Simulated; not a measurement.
Ba2SiO4 — ¹³⁵Ba nuclear quadrupole resonance

Cell: a COD entry, its atoms then relaxed with PBE in this cell.

```
CELL_PARAMETERS angstrom
7.51300 0.00000 0.00000
0.00000 5.77200 0.00000
0.00000 0.00000 10.22500
ATOMIC_POSITIONS crystal
Ba 0.83983 0.75000 0.08444
Ba 0.33983 0.75000 0.41556
Ba 0.16017 0.25000 0.91556
Ba 0.66017 0.25000 0.58444
Ba 0.00972 0.75000 0.69388
Ba 0.50972 0.75000 0.80612
Ba 0.99028 0.25000 0.30612
Ba 0.49028 0.25000 0.19388
Si 0.77197 0.75000 0.42103
Si 0.27197 0.75000 0.07897
Si 0.22803 0.25000 0.57897
Si 0.72803 0.25000 0.92103
O 0.99022 0.75000 0.41470
O 0.49022 0.75000 0.08530
O 0.00978 0.25000 0.58530
O 0.50978 0.25000 0.91470
O 0.69475 0.75000 0.57315
O 0.19475 0.75000 0.92685
O 0.30525 0.25000 0.42685
O 0.80525 0.25000 0.07315
O 0.69117 0.98368 0.35063
O 0.19117 0.51632 0.14937
O 0.30883 0.48368 0.64937
O 0.80883 0.01632 0.85063
O 0.30883 0.01632 0.64937
O 0.80883 0.48368 0.85063
O 0.69117 0.51632 0.35063
O 0.19117 0.98368 0.14937
```

Sites (sets of like atoms) are named by element and the number of their first atom in this list.

Level of theory: DFT, PBE, plane waves and PAW, scalar-relativistic, 420 eV cutoff, Γ-centred 3×4×3 k-points, Fermi–Dirac smearing 0.02 eV.

¹³⁵Ba: I = 3/2, Q = 153.0 mb (year-2017 value). Static lattice, zero field.

Sites with a gradient: Ba1 (atoms 1, 2, 3, 4; 10 O at 2.63–3.24 Å; also 1 O at 3.56 Å); Ba5 (atoms 5, 6, 7, 8; 9 O at 2.67–3.09 Å).

(1) The simulated spectrum has lines at 12.4, 20.3 MHz. Sort them into the sets that belong together, and say which site each set most likely comes from.

## Answers

(1) For I = 3/2 there is one line, ν = (|C_Q|/2)(1 + η²/3)^½. Ba1: 12.4 MHz (|C_Q| = 23.0 MHz, η = 0.69). Ba5: 20.3 MHz (|C_Q| = 35.7 MHz, η = 0.93).

The sites follow from the calculation. Like point charges on the first shell alone (each adding as 1/d³) would put Ba1 above Ba5: the covalent part of each bond and the atoms beyond the first shell count as well.

Without spin–orbit coupling (the program notes it for Ba) the gradients can shift by some per cent, and by up to a factor of two, as the program warns.

The relaxation (6 steps) took 3.7 min of wall time (3.7 min of CPU time) and 1.1 GiB at its peak, on 1 thread of Intel Xeon Platinum 8259CL CPU @ 2.50GHz (Skylake/Cascade Lake) (x86_64; 4 cores open to the job, memory cap 3.0 GiB, no GPU), a shared host with a load of 0.5 a core.
